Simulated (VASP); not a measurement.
# BaGaGeH in VASP: convergence with ENCUT

The system is BaGaGeH.

```
Ba Ge Ga H
1.0
     4.33440    0.00000    0.00000
    -2.16720    3.75370    0.00000
     0.00000    0.00000    5.18950
Ba Ge Ga H
1 1 1 1
Direct
  0.00069 0.00565 0.99783
  0.33118 0.66540 0.44432
  0.66796 0.33458 0.54666
  0.66459 0.33082 0.87221
```

The cell isn't the ideal one: atoms moved at random, drawn with an rms of 0.02 Å.

| Property | Result |
| --- | --- |
| Program | VASP 6.6.1 |
| Task | single point |
| Functional | PBE |
| Potentials or basis | VASP PAW PBE potentials, release 64 (Ba_sv, Ge, Ga, H) |
| Cutoff | 200 eV |
| k mesh | 5 × 5 × 4 |
| Occupations | gaussian, width 0.02 eV |
| Spin | no spin polarisation |

These are the settings of the first run; the series varies ENCUT, with any setting tied to it.

Hardware: 1 thread of Intel(R) Xeon(R) 6975P-C (Granite Rapids), on a shared host.

Problem. The values tried are 200 eV, 250 eV, 300 eV, 350 eV, 400 eV, 450 eV, 500 eV, 600 eV, 800 eV, loosest first. From which on does the largest force stay within 0.005 eV/Å of the tightest run that finished?

Solution. From 450 eV on.

```tsv
ENCUT	energy less the tightest run, at zero smearing (meV/atom)	largest force (eV/Å)	gap on the mesh (eV)	SCF cycles	CPU time (s)	peak memory (GiB)
200 eV	12.06	0.487	0.282	15	7.9	0.14
250 eV	6.53	0.449	0.277	15	10	0.16
300 eV	3.88	0.437	0.277	15	11	0.17
350 eV	2.29	0.430	0.275	15	17	0.19
400 eV	1.19	0.424	0.275	16	20	0.21
450 eV	0.70	0.421	0.275	15	24	0.22
500 eV	0.40	0.419	0.275	15	24	0.25
600 eV	0.13	0.418	0.275	15	34	0.3
800 eV	0.00	0.418	0.275	15	51	0.38
```

Against the tightest run, the energy stays within 1 meV/atom from 450 eV on; the gap on the mesh stays within 0.01 eV from 200 eV on. The tightest run that finished is the yardstick and may itself not be fully converged.

Caveat, for the tightest run too: spin-orbit coupling is left out, which moves the levels of the heavy elements; an odd mesh through Γ misses points on the zone boundary, where band edges often lie.
